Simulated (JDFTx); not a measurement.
# AlP (F-43m) in JDFTx: single point with BLYP

Aim: the single point of AlP with BLYP.

Program: JDFTx 1.7.0 (patched build). These are calculated values, not measurements. Logs are shortened: lines on timing, memory, paths and dates and some standing lists are left out, and cuts for length are marked. The log counts tension as positive stress, the text compression.

**What was measured.**

A printed reference work, data compilation reports, for a bulk crystal of AlP at 4.2 K: band gap 2.505 eV (indirect).

The results are compared with them further down.

**1. The crystal as given**

Symmetry: F-43m, No. 216, cubic system. The conventional cell has a = 5.451 Å, b = 5.451 Å, c = 5.451 Å, α = 90.00°, β = 90.00°, γ = 90.00°. Around P (site symmetry -43m) lie 4 Al at 2.36 Å. Al (site symmetry -43m) is surrounded by 4 P at 2.36 Å.

**2. Single point, BLYP**

AlP.in

```
lattice \
    0.0000000000     5.1504485527     5.1504485527 \
    5.1504485527     0.0000000000     5.1504485527 \
    5.1504485527     5.1504485527     0.0000000000
coords-type Lattice
ion P      0.7500000000     0.7500000000     0.7500000000 1
ion Al     0.0000000000     0.0000000000     0.0000000000 1

ion-species pseudo/P.upf
ion-species pseudo/Al.upf
elec-cutoff 22 176
elec-ex-corr gga-x-b88 gga-c-lyp
kpoint-folding 8 8 8
elec-smearing Fermi 0.0018374661
elec-n-bands 9
electronic-SCF nIterations 100 energyDiffThreshold 1e-09
electronic-minimize nIterations 30 energyDiffThreshold 1e-7
converge-empty-states yes
forces-output-coords Cartesian

dump-name run.$VAR
dump End Ecomponents EigStats BandEigs Kpoints Forces Stress ElecDensity
```

Potentials or basis: PseudoDojo-SR-PBE-0.5-standard.

The run is started by

```
$ jdftx -c 1 -i AlP.in -o AlP.out
```

Log:

```text
*************** JDFTx 1.7.0 (patched build) ***************

Input parsed successfully to the following command list (including defaults):

basis kpoint-dependent
converge-empty-states yes
coords-type Lattice
core-overlap-check vector
coulomb-interaction Periodic
davidson-band-ratio 1.1
dump End Forces ElecDensity BandEigs EigStats Ecomponents Stress Kpoints
dump-name run.$VAR
elec-cutoff 22 176
elec-eigen-algo Davidson
elec-ex-corr gga-x-b88 gga-c-lyp
elec-n-bands 9 1
elec-smearing Fermi 0.00183747
electronic-minimize  \
	dirUpdateScheme      FletcherReeves \
	linminMethod         DirUpdateRecommended \
	nIterations          30 \
	history              15 \
	knormThreshold       0 \
	maxThreshold         no \
	energyDiffThreshold  1e-07 \
	nEnergyDiff          2 \
	convergeAll          no \
	alphaTstart          1 \
	alphaTmin            1e-10 \
	updateTestStepSize   yes \
	alphaTreduceFactor   0.1 \
	alphaTincreaseFactor 3 \
	nAlphaAdjustMax      3 \
	wolfeEnergy          0.0001 \
	wolfeGradient        0.9 \
	abortOnFailedStep    no \
	fdTest               no
electronic-scf  \
	nIterations	100 \
	energyDiffThreshold	1e-09 \
	residualThreshold	1e-07 \
	mixFraction	0.5 \
	qMetric	0.8 \
	history	10 \
	nEigSteps	2 \
	eigDiffThreshold	1e-08 \
	mixedVariable	Density \
	qKerker	0.8 \
	qKappa	-1 \
	verbose	no \
	mixFractionMag	1.5
exchange-regularization WignerSeitzTruncated
fluid None
fluid-ex-corr lda-TF lda-PZ
fluid-gummel-loop 10 1.000000e-05
fluid-minimize  \
	dirUpdateScheme      PolakRibiere \
	linminMethod         DirUpdateRecommended \
	nIterations          100 \
	history              15 \
	knormThreshold       0 \
	maxThreshold         no \
	energyDiffThreshold  0 \
	nEnergyDiff          2 \
	convergeAll          no \
	alphaTstart          1 \
	alphaTmin            1e-10 \
	updateTestStepSize   yes \
	alphaTreduceFactor   0.1 \
	alphaTincreaseFactor 3 \
	nAlphaAdjustMax      3 \
	wolfeEnergy          0.0001 \
	wolfeGradient        0.9 \
	abortOnFailedStep    no \
	fdTest               no
fluid-solvent H2O 55.338 ScalarEOS \
	epsBulk 78.4 \
	pMol 0.92466 \
	epsInf 1.77 \
	Pvap 1.06736e-10 \
	sigmaBulk 4.62e-05 \
	Rvdw 2.61727 \
	Res 1.42 \
	tauNuc 343133 \
	poleEl 15 7 1
forces-output-coords Cartesian
ion P   0.750000000000000   0.750000000000000   0.750000000000000 1
ion Al   0.000000000000000   0.000000000000000   0.000000000000000 1
ion-species pseudo/P.upf
ion-species pseudo/Al.upf
ion-width 0
ionic-minimize  \
	dirUpdateScheme      L-BFGS \
	linminMethod         DirUpdateRecommended \
	nIterations          0 \
	history              15 \
	knormThreshold       0.0001 \
	maxThreshold         no \
	energyDiffThreshold  1e-06 \
	nEnergyDiff          2 \
	convergeAll          no \
	alphaTstart          1 \
	alphaTmin            1e-10 \
	updateTestStepSize   yes \
	alphaTreduceFactor   0.1 \
	alphaTincreaseFactor 3 \
	nAlphaAdjustMax      3 \
	wolfeEnergy          0.0001 \
	wolfeGradient        0.9 \
	abortOnFailedStep    no \
	fdTest               no
kpoint   0.000000000000   0.000000000000   0.000000000000  1.00000000000000
kpoint-folding 8 8 8
latt-move-scale 1 1 1
latt-scale 1 1 1
lattice  \
	   0.000000000000000    5.150448552700000    5.150448552700000  \
	   5.150448552700000    0.000000000000000    5.150448552700000  \
	   5.150448552700000    5.150448552700000    0.000000000000000
lattice-minimize  \
	dirUpdateScheme      L-BFGS \
	linminMethod         DirUpdateRecommended \
	nIterations          0 \
	history              15 \
	knormThreshold       0 \
	maxThreshold         no \
	energyDiffThreshold  1e-06 \
	nEnergyDiff          2 \
	convergeAll          no \
	alphaTstart          1 \
	alphaTmin            1e-10 \
	updateTestStepSize   yes \
	alphaTreduceFactor   0.1 \
	alphaTincreaseFactor 3 \
	nAlphaAdjustMax      3 \
	wolfeEnergy          0.0001 \
	wolfeGradient        0.9 \
	abortOnFailedStep    no \
	fdTest               no
lcao-params -1 1e-06 0.00183747
pcm-variant GLSSA13
perturb-minimize  \
	nIterations            0 \
	algorithm              MINRES \
	residualTol            0.0001 \
	residualDiffThreshold  0.0001 \
	CGBypass               no \
	recomputeResidual      no
spintype no-spin
subspace-rotation-factor 1 yes
symmetries automatic
symmetry-threshold 0.0001

---------- Setting up symmetries ----------

Found 48 point-group symmetries of the bravais lattice
Found 24 space-group symmetries with basis
Applied RMS atom displacement 0 bohrs to make symmetries exact.

---------- Initializing the Grid ----------
R =
[            0      5.15045      5.15045  ]
[      5.15045            0      5.15045  ]
[      5.15045      5.15045            0  ]
unit cell volume = 273.253
G =
[  -0.609965   0.609965   0.609965  ]
[   0.609965  -0.609965   0.609965  ]
[   0.609965   0.609965  -0.609965  ]
Minimum fftbox size, Smin = [  44  44  44  ]
Chosen fftbox size, S = [  48  48  48  ]

---------- Initializing tighter grid for wavefunction operations ----------
R =
[            0      5.15045      5.15045  ]
[      5.15045            0      5.15045  ]
[      5.15045      5.15045            0  ]
unit cell volume = 273.253
G =
[  -0.609965   0.609965   0.609965  ]
[   0.609965  -0.609965   0.609965  ]
[   0.609965   0.609965  -0.609965  ]
Minimum fftbox size, Smin = [  32  32  32  ]
Chosen fftbox size, S = [  32  32  32  ]

---------- Exchange Correlation functional ----------
Initialized LibXC exchange functional 'Becke 88'
Initialized LibXC correlation functional 'Lee, Yang & Parr'

---------- Setting up pseudopotentials ----------
Width of ionic core gaussian charges (only for fluid interactions / plotting) set to 0

Reading pseudopotential file 'pseudo/P.upf':
  'P' pseudopotential, 'PBE' functional
  Generated using ONCVPSP code by D. R. Hamann
  5 valence electrons, 2 orbitals, 6 projectors, 1001 radial grid points, with lMax = 2
    3S    l: 0   occupation:  2.0   eigenvalue: -0.513364
    3P    l: 1   occupation:  3.0   eigenvalue: -0.202372
  Core radius for overlap checks: 1.66 bohrs.

Reading pseudopotential file 'pseudo/Al.upf':
  'Al' pseudopotential, 'PBE' functional
  Generated using ONCVPSP code by D. R. Hamann
  3 valence electrons, 2 orbitals, 6 projectors, 1001 radial grid points, with lMax = 2
    3S    l: 0   occupation:  2.0   eigenvalue: -0.284914
    3P    l: 1   occupation:  1.0   eigenvalue: -0.099668
  Core radius for overlap checks: 1.74 bohrs.

Initialized 2 species with 2 total atoms.

Folded 1 k-points by 8x8x8 to 512 k-points.

---------- Setting up k-points, bands, fillings ----------
Adding inversion symmetry to k-mesh for non-inversion-symmetric unit cell.
Reduced to 29 k-points under symmetry.
Computing the number of bands and number of electrons
Calculating initial fillings.
nElectrons:   8.000000   nBands: 9   nStates: 29

----- Setting up reduced wavefunction bases (one per k-point) -----
average nbasis = 1347.396 , ideal nbasis = 1346.769

---------- Setting up ewald sum ----------
Optimum gaussian width for ewald sums = 2.339245 bohr.
Real space sum over 1331 unit cells with max indices [  5  5  5  ]
Reciprocal space sum over 2197 terms with max indices [  6  6  6  ]

---------- Allocating electronic variables ----------
Initializing wave functions:  linear combination of atomic orbitals
Note: number of bands (9) exceeds available atomic orbitals (8)
P pseudo-atom occupations:   s ( 2 )  p ( 3 )
Al pseudo-atom occupations:   s ( 2 )  p ( 1 )
	FillingsUpdate:  mu: +0.290879164  nElectrons: 8.000000
LCAOMinimize: Iter:   0  F: -8.5920678837261786  |grad|_K:  4.891e-03  alpha:  1.000e+00
	FillingsUpdate:  mu: +0.283354343  nElectrons: 8.000000
LCAOMinimize: Iter:   1  F: -8.6073826810484562  |grad|_K:  1.061e-04  alpha:  5.205e-01  linmin: -6.685e-01  cgtest:  9.262e-01
LCAOMinimize: Encountered beta<0, resetting CG.
[... 4 lines of inner loops ...]
LCAOMinimize: Encountered beta<0, resetting CG.
	FillingsUpdate:  mu: +0.283343900  nElectrons: 8.000000
LCAOMinimize: Iter:   4  F: -8.6073906001576699  |grad|_K:  2.326e-08  alpha:  9.390e-01  linmin:  3.966e-04  cgtest: -1.081e-03
LCAOMinimize: Converged (|Delta F|<1.000000e-06 for 2 iters).

-------- Electronic minimization -----------
Will mix electronic density at each iteration.
	FillingsUpdate:  mu: +0.283343900  nElectrons: 8.000000
	FillingsUpdate:  mu: +0.232958884  nElectrons: 8.000000
SCF: Cycle:  0   F: -8.664147327618499   dF: -5.676e-02   |Residual|: 6.024e-02   |deigs|: 1.246e-01
	FillingsUpdate:  mu: +0.233278225  nElectrons: 8.000000
SCF: Cycle:  1   F: -8.665689577863269   dF: -1.542e-03   |Residual|: 3.694e-02   |deigs|: 1.087e-02
	FillingsUpdate:  mu: +0.236581315  nElectrons: 8.000000
SCF: Cycle:  2   F: -8.666020772014454   dF: -3.312e-04   |Residual|: 5.756e-03   |deigs|: 4.492e-03
	FillingsUpdate:  mu: +0.236644154  nElectrons: 8.000000
SCF: Cycle:  3   F: -8.666041948233671   dF: -2.118e-05   |Residual|: 2.596e-03   |deigs|: 1.276e-03
	FillingsUpdate:  mu: +0.237188020  nElectrons: 8.000000
SCF: Cycle:  4   F: -8.666045519631076   dF: -3.571e-06   |Residual|: 7.926e-04   |deigs|: 5.838e-04
	FillingsUpdate:  mu: +0.237211197  nElectrons: 8.000000
SCF: Cycle:  5   F: -8.666045950992730   dF: -4.314e-07   |Residual|: 1.417e-04   |deigs|: 2.036e-04
	FillingsUpdate:  mu: +0.237205875  nElectrons: 8.000000
SCF: Cycle:  6   F: -8.666046059148297   dF: -1.082e-07   |Residual|: 4.055e-05   |deigs|: 1.604e-04
	FillingsUpdate:  mu: +0.237202732  nElectrons: 8.000000
SCF: Cycle:  7   F: -8.666046103068243   dF: -4.392e-08   |Residual|: 3.504e-05   |deigs|: 3.175e-04
	FillingsUpdate:  mu: +0.237203556  nElectrons: 8.000000
SCF: Cycle:  8   F: -8.666046117371044   dF: -1.430e-08   |Residual|: 1.068e-05   |deigs|: 2.231e-04
	FillingsUpdate:  mu: +0.237205526  nElectrons: 8.000000
SCF: Cycle:  9   F: -8.666046123918592   dF: -6.548e-09   |Residual|: 4.465e-06   |deigs|: 9.369e-04
	FillingsUpdate:  mu: +0.237205457  nElectrons: 8.000000
SCF: Cycle: 10   F: -8.666046125652313   dF: -1.734e-09   |Residual|: 2.095e-06   |deigs|: 3.810e-04
	FillingsUpdate:  mu: +0.237205479  nElectrons: 8.000000
SCF: Cycle: 11   F: -8.666046126661596   dF: -1.009e-09   |Residual|: 1.457e-06   |deigs|: 2.251e-04
	FillingsUpdate:  mu: +0.237205529  nElectrons: 8.000000
SCF: Cycle: 12   F: -8.666046126896298   dF: -2.347e-10   |Residual|: 8.088e-07   |deigs|: 6.606e-05
	FillingsUpdate:  mu: +0.237205563  nElectrons: 8.000000
SCF: Cycle: 13   F: -8.666046127039353   dF: -1.431e-10   |Residual|: 8.391e-07   |deigs|: 5.045e-05
SCF: Converged (|Delta E|<1.000000e-09 for 2 iters).

Setting wave functions to eigenvectors of Hamiltonian
Converging empty states (this may take a while):
EmptyStates: None of the convergence criteria satisfied.
|deigs|: 4.714e-04

# Stress tensor in Cartesian coordinates [Eh/a0^3]:
[  -0.00020157            0            0  ]
[            0  -0.00020157            0  ]
[            0            0  -0.00020157  ]

# Ionic positions in lattice coordinates:
ion P   0.750000000000000   0.750000000000000   0.750000000000000 1
ion Al   0.000000000000000   0.000000000000000   0.000000000000000 1

# Forces in Cartesian coordinates:
force P   0.000000000000000   0.000000000000000   0.000000000000000 1
force Al  -0.000000000000000  -0.000000000000000   0.000000000000000 1

# Energy components:
   Eewald =       -8.7343552595229070
       EH =        0.9524186079052500
     Eloc =       -3.1963913439578411
      Enl =        1.4208602785630784
      Exc =       -3.0818809515202110
 Exc_core =        0.5373714242795449
       KE =        3.4359311172247717
-------------------------------------
     Etot =       -8.6660461270283129
       TS =        0.0000000000110394
-------------------------------------
        F =       -8.6660461270393530

IonicMinimize: Iter:   0  F: -8.666046127039353  |grad|_K:  2.118e-36
IonicMinimize: Converged (|grad|_K<1.000000e-04).

#--- Lowdin population analysis ---
# oxidation-state P -0.367
# oxidation-state Al +0.431

Dumping 'run.eigStats' ...
	eMin: -0.218370 at state 0 ( [ +0.000000 +0.000000 +0.000000 ] spin 0 )
	HOMO: +0.203043 at state 0 ( [ +0.000000 +0.000000 +0.000000 ] spin 0 )
	mu  : +0.237206
	LUMO: +0.270592 at state 20 ( [ +0.000000 +0.500000 +0.500000 ] spin 0 )
	eMax: +0.653006 at state 20 ( [ +0.000000 +0.500000 +0.500000 ] spin 0 )
	HOMO-LUMO gap: +0.067549
	Optical gap  : +0.129426 at state 0 ( [ +0.000000 +0.000000 +0.000000 ] spin 0 )
WARNING: the last solve of the electrons (or of bands or displaced states from it) ended unconverged.
Done!
[note: mu as printed may lie anywhere between the filled and the empty levels]
```

Wall time 21 s (1 thread of Arm Neoverse V1, shared host); peak memory 0.11 GiB.

Results:

```yaml
Free_energy: -235.8151 eV
Pressure: 5.9 GPa
Band_gap_on_the_k_mesh: 1.84 eV, indirect (least direct gap 3.52 eV)
Loewdin_charges: P -0.37; Al +0.43 e
```

Levels at points of the mesh, in eV from the valence-band top:
```tsv
k point	band 2	band 3	band 4	band 5	band 6
(0.00, 0.00, 0.00)	0.00	0.00	0.00	3.52	4.71
(0.00, 0.00, 0.50)	-5.43	-0.75	-0.75	3.00	4.99
(0.00, 0.50, 0.50)	-5.23	-2.06	-2.06	1.84	2.66
```

Caveat: the empty levels aren't tightly converged; the potentials were made for another functional, which shifts forces and pressure.

**3. For comparison**

An earlier run on the cell as given: functional PBE; potentials or basis PseudoDojo-SR-PBE-0.5-standard; cutoff 599 eV; density cutoff 2395 eV; k mesh 8 × 8 × 8; occupations fermi-dirac, width 0.05 eV; no spin polarisation.

- Pressure: 2.7 GPa
- Band gap on the k mesh: 1.57 eV, indirect (least direct gap 3.33 eV)
- Loewdin charges: P -0.33; Al +0.39 e

**4. How close it comes**

Step 2. Against the measured gap of AlP, 2.505 eV (indirect; 4.2 K; a printed reference work, data compilation), the calculated 1.84 eV is off by -0.67 eV. The value is that of BLYP on a finite k mesh, which can miss the band edges, without temperature or zero-point motion. Semilocal functionals fall short of measured gaps as a rule.
